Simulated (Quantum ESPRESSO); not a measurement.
# HfN (Fm-3m) in Quantum ESPRESSO: further runs

Runs on HfN. Level: PBE. Tasks: phonons.

Everything below comes from runs of Quantum ESPRESSO 7.5. Logs are shortened: lines on timing, memory, paths and dates and some standing lists are left out, and cuts for length are marked.

## Step 1: Starting point

It takes space group Fm-3m (No. 225, cubic). The conventional cell has a = 4.512 Å, b = 4.512 Å, c = 4.512 Å, α = 90.00°, β = 90.00°, γ = 90.00°. Around Hf (site symmetry m-3m) lie 6 N at 2.26 Å. Around N (site symmetry m-3m) lie 6 Hf at 2.26 Å.

## Step 2: Phonons, PBE

The input, pw.in:

```
&CONTROL
  calculation = 'scf'
  prefix = 'pwscf'
  outdir = './tmp'
  pseudo_dir = './pseudo'
  tprnfor = .true.
  tstress = .true.
  disk_io = 'low'
/
&SYSTEM
  ibrav = 0
  nat = 2
  ntyp = 2
  ecutwfc = 70
  nbnd = 23
  occupations = 'smearing'
  smearing = 'mv'
  degauss = 0.01469973
/
&ELECTRONS
  conv_thr = 4d-10
  electron_maxstep = 120
  mixing_beta = 0.5
/
ATOMIC_SPECIES
Hf   178.4900 Hf_ONCV_PBE-1.2.upf
N     14.0070 N_ONCV_PBE-1.2.upf
CELL_PARAMETERS angstrom
   0.0000000000    2.2560000000    2.2560000000
   2.2560000000    0.0000000000    2.2560000000
   2.2560000000    2.2560000000    0.0000000000
ATOMIC_POSITIONS crystal
Hf     0.0000000000    0.0000000000    0.0000000000
N      0.5000000000    0.5000000000    0.5000000000
K_POINTS automatic
8 8 8 0 0 0
```

The input, scf2.in:

```
&CONTROL
  calculation = 'scf'
  prefix = 'pwscf'
  outdir = './tmp'
  pseudo_dir = './pseudo'
  tprnfor = .true.
  tstress = .true.
  disk_io = 'low'
/
&SYSTEM
  ibrav = 0
  nat = 2
  ntyp = 2
  ecutwfc = 70
  nbnd = 23
  occupations = 'smearing'
  smearing = 'mv'
  degauss = 0.01469973
/
&ELECTRONS
  conv_thr = 1d-13
  electron_maxstep = 120
  mixing_beta = 0.5
  startingpot = 'file'
  startingwfc = 'file'
/
ATOMIC_SPECIES
Hf   178.4900 Hf_ONCV_PBE-1.2.upf
N     14.0070 N_ONCV_PBE-1.2.upf
CELL_PARAMETERS angstrom
   0.0000000000    2.2560000000    2.2560000000
   2.2560000000    0.0000000000    2.2560000000
   2.2560000000    2.2560000000    0.0000000000
ATOMIC_POSITIONS crystal
Hf     0.0000000000    0.0000000000    0.0000000000
N      0.5000000000    0.5000000000    0.5000000000
K_POINTS automatic
8 8 8 0 0 0
```

The input, ph.in:

```
phonons of HfN
&INPUTPH
  prefix = 'pwscf'
  outdir = './tmp'
  tr2_ph = 1d-16
  fildyn = 'dyn'
  niter_ph = 60
  alpha_mix(1) = 0.4
/
0.0000000000 0.0000000000 0.0000000000
```

The input, dynmat.in:

```
&INPUT
  fildyn = 'dyn'
  asr = 'crystal'
  filout = 'dynmat.disp'
  fileig = 'dynmat.eig'
/
```

Potentials or basis: SG15 PBE 1.2.

Run with:

```bash
$ OMP_NUM_THREADS=1 pw.x -in pw.in > pw.out
$ OMP_NUM_THREADS=1 pw.x -in scf2.in > scf2.out
$ OMP_NUM_THREADS=1 ph.x -in ph.in > ph.out
$ OMP_NUM_THREADS=1 dynmat.x -in dynmat.in > dynmat.out
```

pw.out:

```text
This program is part of the open-source Quantum ESPRESSO suite
     for quantum simulation of materials; please cite
[... 9 lines left out ...]
     --------------------
     sticks:   dense  smooth     PW     G-vecs:    dense   smooth      PW
     Sum         703     703    211                12195    12195    2085

     Using Slab Decomposition

     bravais-lattice index     =            0
     lattice parameter (alat)  =       6.0291  a.u.
     unit-cell volume          =     154.9687 (a.u.)^3
     number of atoms/cell      =            2
     number of atomic types    =            2
     number of electrons       =        31.00
     number of Kohn-Sham states=           23
     kinetic-energy cutoff     =      70.0000  Ry
     charge density cutoff     =     280.0000  Ry
     scf convergence threshold =      4.0E-10
     mixing beta               =       0.5000
     number of iterations used =            8  plain     mixing
     Exchange-correlation= PBE
                           (   1   4   3   4   0   0   0)

     celldm(1)=   6.029107  celldm(2)=   0.000000  celldm(3)=   0.000000
     celldm(4)=   0.000000  celldm(5)=   0.000000  celldm(6)=   0.000000

     crystal axes: (cart. coord. in units of alat)
               a(1) = (   0.000000   0.707107   0.707107 )
               a(2) = (   0.707107   0.000000   0.707107 )
               a(3) = (   0.707107   0.707107   0.000000 )

     reciprocal axes: (cart. coord. in units 2 pi/alat)
               b(1) = ( -0.707107  0.707107  0.707107 )
               b(2) = (  0.707107 -0.707107  0.707107 )
               b(3) = (  0.707107  0.707107 -0.707107 )

     PseudoPot. # 1 for Hf read from file:
     Hf_ONCV_PBE-1.2.upf
     Pseudo is Norm-conserving, Zval = 26.0
     Generated using ONCVPSP code by D. R. Hamann
     Using radial grid of  602 points,  8 beta functions with:
                l(1) =   0
                l(2) =   0
                l(3) =   1
                l(4) =   1
                l(5) =   2
                l(6) =   2
                l(7) =   3
                l(8) =   3

     PseudoPot. # 2 for N  read from file:
     N_ONCV_PBE-1.2.upf
     Pseudo is Norm-conserving, Zval =  5.0
     Generated using ONCVPSP code by D. R. Hamann
     Using radial grid of  602 points,  4 beta functions with:
                l(1) =   0
                l(2) =   0
                l(3) =   1
                l(4) =   1

     atomic species   valence    mass     pseudopotential
     Hf               26.00   178.49000     Hf( 1.00)
     N                 5.00    14.00700     N ( 1.00)

     48 Sym. Ops., with inversion, found

   Cartesian axes

     site n.     atom                  positions (alat units)
         1        Hf     tau(   1) = (   0.0000000   0.0000000   0.0000000  )
         2        N      tau(   2) = (   0.7071068   0.7071068   0.7071068  )

     number of k points=    29  Marzari-Vanderbilt smearing, width (Ry)=  0.0147
                       cart. coord. in units 2pi/alat
        k(    1) = (   0.0000000   0.0000000   0.0000000), wk =   0.0039062
        k(    2) = (   0.0883883   0.0883883  -0.0883883), wk =   0.0312500
        k(    3) = (   0.1767767   0.1767767  -0.1767767), wk =   0.0312500
        k(    4) = (   0.2651650   0.2651650  -0.2651650), wk =   0.0312500
        k(    5) = (  -0.3535534  -0.3535534   0.3535534), wk =   0.0156250
        k(    6) = (   0.1767767   0.0000000   0.0000000), wk =   0.0234375
[... 21 lines left out ...]
        k(   28) = (  -0.7071068   0.1767767  -0.0000000), wk =   0.0468750
        k(   29) = (  -0.7071068   0.3535534   0.0000000), wk =   0.0234375

     Dense  grid:    12195 G-vectors     FFT dimensions: (  36,  36,  36)

     Initial potential from superposition of free atoms

     starting charge      30.8759, renormalised to      31.0000
     Starting wfcs are random

     Self-consistent Calculation

     iteration #  1     ecut=    70.00 Ry     beta= 0.50
     Davidson diagonalization with overlap
     ethr =  1.00E-02,  avg # of iterations =  9.8

     total energy              =    -467.33709406 Ry
     estimated scf accuracy    <       0.62099369 Ry

     iteration #  2     ecut=    70.00 Ry     beta= 0.50
     Davidson diagonalization with overlap
     ethr =  2.00E-03,  avg # of iterations =  2.1
[... 57 lines left out ...]
     total energy              =    -467.58759023 Ry
     estimated scf accuracy    <          5.1E-10 Ry

     iteration # 11     ecut=    70.00 Ry     beta= 0.50
     Davidson diagonalization with overlap
     ethr =  1.63E-12,  avg # of iterations =  1.4

     End of self-consistent calculation

          k = 0.0000 0.0000 0.0000 (  1471 PWs)   bands (ev):

   -34.8041  -3.1637  -3.1637  -3.1637  10.5218  15.3139  15.3303  15.3303
    15.3303  15.4417  15.4417  15.4417  25.0975  25.0975  25.0975  27.6722
    27.6722  27.6722  29.8587  30.0231  30.0231  37.6107  52.6160

          k = 0.0884 0.0884-0.0884 (  1516 PWs)   bands (ev):

   -34.7951  -3.3174  -3.1765  -3.1765  10.8651  15.3211  15.3359  15.3434
    15.3434  15.4309  15.4309  15.4422  23.7680  24.2902  24.2902  28.0030
    28.1704  28.1704  30.8852  31.1261  31.1261  38.7484  48.8022
[... 13 lines left out ...]
          k =-0.3536-0.3536 0.3536 (  1538 PWs)   bands (ev):

   -34.7424  -4.1273  -3.2504  -3.2504  13.0426  15.3679  15.3688  15.3688
    15.4385  15.4385  15.4448  15.6193  19.1151  21.8118  21.8118  31.2853
    31.7251  31.7251  32.5180  36.8776  36.8776  40.2222  40.6265

          k = 0.1768 0.0000 0.0000 (  1515 PWs)   bands (ev):

   -34.7922  -3.3083  -3.2097  -3.2097  10.9480  15.3242  15.3417  15.3417
    15.3493  15.4309  15.4328  15.4328  23.0275  24.5996  24.5996  26.9315
    28.9422  28.9422  30.2593  30.2861  32.7994  39.1021  48.8261

          k = 0.2652 0.0884-0.0884 (  1525 PWs)   bands (ev):

   -34.7747  -3.5660  -3.2549  -3.2361  11.5394  15.3383  15.3610  15.3628
    15.3859  15.4071  15.4177  15.4334  21.7043  23.5220  23.8329  27.0560
    29.9314  30.0524  31.5266  31.6073  34.8077  41.0571  44.9827
[... 19 lines left out ...]
          k =-0.0884-0.2652 0.2652 (  1531 PWs)   bands (ev):

   -34.7601  -3.7836  -3.3335  -3.2061  12.1291  15.3497  15.3783  15.3908
    15.3918  15.4122  15.4262  15.4376  20.8289  22.3926  23.0070  28.9118
    29.4294  31.2541  32.0244  34.3589  35.4331  41.1687  42.5787

          k = 0.0000-0.1768 0.1768 (  1512 PWs)   bands (ev):

   -34.7819  -3.4899  -3.2600  -3.1750  11.3467  15.3318  15.3543  15.3572
    15.3671  15.4114  15.4250  15.4376  22.3929  23.2829  23.9430  28.3138
    28.3686  29.6724  30.5708  32.7570  33.1969  40.3003  45.2493

          k = 0.3536 0.0000 0.0000 (  1523 PWs)   bands (ev):

   -34.7632  -3.6142  -3.3202  -3.3202  11.6514  15.3508  15.3646  15.3646
    15.4052  15.4140  15.4140  15.4155  21.2681  24.2227  24.2227  25.5877
    30.9798  31.2622  31.2622  31.2704  36.3138  42.5779  44.0981

          k = 0.4419 0.0884-0.0884 (  1531 PWs)   bands (ev):

   -34.7457  -3.8010  -3.3892  -3.3650  11.9526  15.3647  15.3742  15.3785
    15.3861  15.4130  15.4164  15.4461  21.1028  23.2386  23.7471  26.0502
    32.0466  32.2228  32.4646  32.5403  37.0768  40.3715  43.6166
[... 7 lines left out ...]
          k =-0.0884-0.4419 0.4419 (  1532 PWs)   bands (ev):

   -34.7311  -3.9141  -3.5874  -3.3173  12.5382  15.3540  15.3776  15.3794
    15.4066  15.4182  15.4373  15.5210  20.4442  22.3400  22.3834  29.3663
    30.8465  31.5300  33.8209  36.3984  37.8841  38.7703  41.0799

          k = 0.0000-0.3536 0.3536 (  1538 PWs)   bands (ev):

   -34.7426  -3.8531  -3.5239  -3.2520  12.4883  15.3640  15.3651  15.3941
    15.4008  15.4062  15.4392  15.5016  20.3196  22.1434  22.6973  29.8189
    30.2436  31.2249  32.4551  36.1288  36.8061  39.8090  41.6552

          k = 0.5303-0.0000 0.0000 (  1536 PWs)   bands (ev):

   -34.7342  -3.8693  -3.4296  -3.4296  11.7400  15.3686  15.3686  15.3799
    15.3803  15.4115  15.4115  15.4369  21.7230  24.2802  24.2802  24.5662
    31.7840  32.7245  33.0627  33.0627  37.0636  38.9798  43.9636

          k =-0.0884-0.6187 0.6187 (  1540 PWs)   bands (ev):

   -34.7252  -3.9144  -3.5218  -3.4424  11.8038  15.3610  15.3692  15.3754
    15.3893  15.4185  15.4210  15.4311  22.2206  23.1067  23.9122  25.5922
    32.8404  32.9160  33.2063  33.9127  36.5068  37.9279  43.5565

          k = 0.0000-0.5303 0.5303 (  1528 PWs)   bands (ev):

   -34.7239  -3.8269  -3.6975  -3.3963  12.1315  15.3525  15.3751  15.3844
    15.3890  15.4178  15.4281  15.4661  21.6895  22.4750  23.0844  27.2012
    31.9048  32.4877  34.0883  34.7117  37.0664  39.0747  41.6807

          k =-0.7071 0.0000 0.0000 (  1524 PWs)   bands (ev):

   -34.7222  -3.9623  -3.4746  -3.4746  11.6031  15.3628  15.3628  15.3702
    15.3928  15.4172  15.4172  15.4189  22.5885  24.1994  24.3896  24.3896
    32.1620  33.5512  33.5512  33.6627  36.1161  37.1010  44.2724

          k = 0.3536 0.1768 0.0000 (  1539 PWs)   bands (ev):

   -34.7572  -3.7317  -3.3803  -3.2575  11.9930  15.3530  15.3778  15.3798
    15.3922  15.4085  15.4284  15.4326  20.9651  22.9257  23.3307  27.2803
    30.8519  31.3412  31.6833  33.3476  36.3192  41.5671  42.3556

          k =-0.2652-0.4419 0.6187 (  1529 PWs)   bands (ev):

   -34.7396  -3.9014  -3.4686  -3.3041  12.4266  15.3632  15.3710  15.3818
    15.4029  15.4147  15.4352  15.4938  20.4879  22.2866  22.7193  28.3010
    31.5240  31.7920  33.0473  35.2790  37.1695  39.3120  41.8846
[... 13 lines left out ...]
          k =-0.0884-0.4419 0.6187 (  1537 PWs)   bands (ev):

   -34.7251  -3.8445  -3.6308  -3.4307  12.2085  15.3560  15.3728  15.3855
    15.3884  15.4193  15.4230  15.4797  21.5202  22.4645  22.7983  27.8847
    30.7781  33.1448  33.7660  34.7900  37.7731  39.0567  41.7265

          k = 0.0000-0.3536 0.5303 (  1540 PWs)   bands (ev):

   -34.7281  -3.8251  -3.6649  -3.3752  12.3816  15.3545  15.3783  15.3840
    15.3919  15.4142  15.4324  15.5023  20.9400  22.4516  22.5353  29.3781
    29.7269  32.5841  33.3473  35.7178  38.6361  39.1071  40.7473

          k =-0.7071 0.1768-0.0000 (  1542 PWs)   bands (ev):

   -34.7222  -3.8930  -3.5482  -3.4932  11.8782  15.3616  15.3675  15.3720
    15.3928  15.4164  15.4181  15.4455  22.5222  23.0212  23.0281  26.4054
    32.0172  33.0116  33.5593  34.4088  36.5974  38.2966  42.9450

          k =-0.7071 0.3536 0.0000 (  1540 PWs)   bands (ev):

   -34.7221  -3.7227  -3.7227  -3.5117  12.1791  15.3592  15.3730  15.3730
    15.3927  15.4163  15.4163  15.4866  21.8944  22.5353  22.5353  29.1723
    29.1723  33.5674  33.6079  34.2537  38.5297  40.5505  40.5505

     the Fermi energy is    28.0586 ev

!    total energy              =    -467.58759023 Ry
     estimated scf accuracy    <          1.2E-10 Ry
     smearing contrib. (-TS)   =      -0.00026729 Ry
     internal energy E=F+TS    =    -467.58732293 Ry

     The total energy is F=E-TS. E is the sum of the following terms:
     one-electron contribution =    -107.07968298 Ry
     hartree contribution      =      93.45236127 Ry
     xc contribution           =     -43.78680927 Ry
     ewald contribution        =    -410.17319196 Ry

     convergence has been achieved in  11 iterations

     Forces acting on atoms (cartesian axes, Ry/au):

     atom    1 type  1   force =    -0.00000000    0.00000000   -0.00000000
     atom    2 type  2   force =     0.00000000   -0.00000000    0.00000000

     Total force =     0.000000     Total SCF correction =     0.000000

     Computing stress (Cartesian axis) and pressure

          total   stress  (Ry/bohr**3)                   (kbar)     P=       63.10
   0.00042897   0.00000000   0.00000000           63.10        0.00        0.00
   0.00000000   0.00042897   0.00000000            0.00       63.10        0.00
   0.00000000   0.00000000   0.00042897            0.00        0.00       63.10

=------------------------------------------------------------------------------=
   JOB DONE.
=------------------------------------------------------------------------------=
```

It took 4.8 min on 1 thread of Arm Neoverse V2, shared host; peak memory 0.06 GiB.

Results:

| Item | Value |
| --- | --- |
| Free energy | -6361.8533 eV |
| Band gap on the k mesh | none (metal or under the smearing width) |
| Highest phonon frequency at Γ | 517 cm⁻¹ |

Levels at points of the mesh, in eV from the Fermi level:
```
             k point  band 14  band 15  band 16  band 17  band 18  band 19
  (0.00, 0.00, 0.00)    -2.96    -2.96    -0.39    -0.39    -0.39     1.80
 (0.00, 0.00, -0.50)    -6.25    -6.25     3.23     3.67     3.67     4.46
(0.00, -0.50, -0.50)    -3.86    -3.67    -3.67     4.10     5.49     5.49
```

Phonon frequencies in cm⁻¹ (negative: imaginary):
```csv
q point,frequencies
"(0.000, 0.000, 0.000)",32 32 32 517 517 517
```

Optical modes at Γ, degenerate ones joined:
| cm⁻¹ | components | symmetry | active in |
| --- | --- | --- | --- |
| 511 | 3 | T1u | IR |

Caveat: the mesh is thin for the phonons of a metal; the cutoff is too short for stress, so the log's stress isn't used; before the sum rule the acoustic modes lie tens of cm⁻¹ from zero, a sign that the density grid also shifts the optical modes. The run has no spin-orbit coupling, so splittings on Hf are missing.

[end of part 1 of 2]
